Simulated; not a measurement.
# An input for H4OF2

```yaml
crystal:
  lattice:
    - [3.471, 0.0, 0.0]
    - [0.0, 6.009, 0.0]
    - [-1.3462531196, 0.0, 11.2900178272]
  atoms:
    - { symbol: Hx, position: [0.0789267045, 0.351063968, 0.3850995103] }
    - { symbol: H, position: [0.9210732955, 0.851063968, 0.1149004897] }
    - { symbol: H, position: [0.9210732955, 0.648936032, 0.6149004897] }
    - { symbol: H, position: [0.0789267045, 0.148936032, 0.8850995103] }
    - { symbol: H, position: [0.2669074201, 0.3058803407, 0.0555390202] }
    - { symbol: H, position: [0.7330925799, 0.8058803407, 0.4444609798] }
    - { symbol: H, position: [0.7330925799, 0.6941196593, 0.9444609798] }
    - { symbol: H, position: [0.2669074201, 0.1941196593, 0.5555390202] }
    - { symbol: H, position: [0.3322734548, 0.3969968639, 0.1972102879] }
    - { symbol: H, position: [0.6677265452, 0.8969968639, 0.3027897121] }
    - { symbol: H, position: [0.6677265452, 0.6030031361, 0.8027897121] }
    - { symbol: H, position: [0.3322734548, 0.1030031361, 0.6972102879] }
    - { symbol: H, position: [0.5968589091, 0.1844590135, 0.1542651941] }
    - { symbol: H, position: [0.4031410909, 0.6844590135, 0.3457348059] }
    - { symbol: H, position: [0.4031410909, 0.8155409865, 0.8457348059] }
    - { symbol: H, position: [0.5968589091, 0.3155409865, 0.6542651941] }
    - { symbol: O, position: [0.4618076506, 0.332387587, 0.1278211342] }
    - { symbol: O, position: [0.5381923494, 0.832387587, 0.3721788658] }
    - { symbol: O, position: [0.5381923494, 0.667612413, 0.8721788658] }
    - { symbol: O, position: [0.4618076506, 0.167612413, 0.6278211342] }
    - { symbol: F, position: [0.1950819852, 0.4867937326, 0.3038221661] }
    - { symbol: F, position: [0.8049180148, 0.9867937326, 0.1961778339] }
    - { symbol: F, position: [0.8049180148, 0.5132062674, 0.6961778339] }
    - { symbol: F, position: [0.1950819852, 0.0132062674, 0.8038221661] }
    - { symbol: F, position: [0.9774291668, 0.2507506118, 0.4473640465] }
    - { symbol: F, position: [0.0225708332, 0.7507506118, 0.0526359535] }
    - { symbol: F, position: [0.0225708332, 0.7492493882, 0.5526359535] }
    - { symbol: F, position: [0.9774291668, 0.2492493882, 0.9473640465] }
kpoints:
  mp_grid: { grid: [6, 4, 2] }
scf:
  occupations: { method: fermi_dirac, width: 0.02 }
  max_iter: 60
hamiltonian:
  xc: pbe
  pseudopotentials: { kind: paw }
output:
  forces: true
  stress: true
  populations: true
  efg:
    quadrupole_moments_barn: { H: 0.00285783, O: -0.02558 }
    contact_densities: true
```

```sh
dft run input.yaml --threads 1 --pin off --max-ram 3072MiB --backend cpu --events-out ev --progress --plain --runs-dir out
```

Problem. What happens when this input is run?

Solution. The program refused the input. The input holds an unknown element. The program says:

```
Error: YAML parse error: error: line 7 column 17: `Hx` is not an element symbol (H … Og, case-exact)
 --> <input>:7:17
  |
5 |     - [-1.3462531196, 0.0, 11.2900178272]
6 |   atoms:
7 |     - { symbol: Hx, position: [0.0789267045, 0.351063968, 0.3850995103] }
  |                 ^ `Hx` is not an element symbol (H … Og, case-exact)
8 |     - { symbol: H, position: [0.9210732955, 0.851063968, 0.1149004897] }
9 |     - { symbol: H, position: [0.9210732955, 0.648936032, 0.6149004897] }
  |
```

Against a sound input the change was `crystal.atoms[0].symbol`: H → Hx; `scf.max_iter`: not typed → 60.

With the sound settings the run converges and gives V_zz (10²¹ V/m²) H1 1.74 (η 0.04), H5 2.44 (η 0.15), H9 2.04 (η 0.15), H13 1.94 (η 0.19), O -12.96 (η 0.10), F21 -7.23 (η 0.47), among others; a site carries the number of its first atom in the input. These hold for the positions as typed, which a relaxation reached.
